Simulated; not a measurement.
YN, DFT, r2SCAN, all-electron LAPW, scalar-relativistic, run on 1 thread of Arm Neoverse V1 on a shared host.

The cell is the one relaxed in the Materials Project (mp-2114), not relaxed further here; entries there can be hypothetical. The listed cell was then made from it by scaling, straining or moving an atom.

Command: `dft run input.yaml --threads 1 --pin off --max-ram 2048MiB --backend cpu --events-out ev --progress --plain --runs-dir out`

```yaml
crystal:
  lattice:
    - [0.0, 2.4645762412, 2.4645762412]
    - [2.4645762412, 0.0, 2.4645762412]
    - [2.4645762412, 2.4645762412, 0.0]
  atoms:
    - { symbol: "Y", position: [0.0, 0.0, 0.0] }
    - { symbol: "N", position: [0.5, 0.5, 0.5] }
kpoints:
  mp_grid: { grid: [13, 13, 13] }
scf:
  occupations: { method: fermi_dirac, width: 0.08 }
hamiltonian:
  xc: r2scan
  pseudopotentials: { kind: all_electron, lapw: { basis_error: 0.00025 } }
output:
  forces: true
  stress: true
  eigenvalues: true
```

Problem. How large is the problem that the program sets up?

Solution. 84 irreducible k-points, 331 plane waves at Γ, 22 bands.

Problem. About how long does it take, and how much memory does it use?

Solution. 35 s of wall time for 10 SCF iterations, with a peak of 0.48 GiB. Times on shared machines scatter by tens of per cent.

Problem. And the same cell and mesh by PAW with the default files, asked for forces, stress, eigenvalues, efg, write_density, write_potential, elf, on the same hardware?

Solution. 8.1 s, peak memory 0.42 GiB.
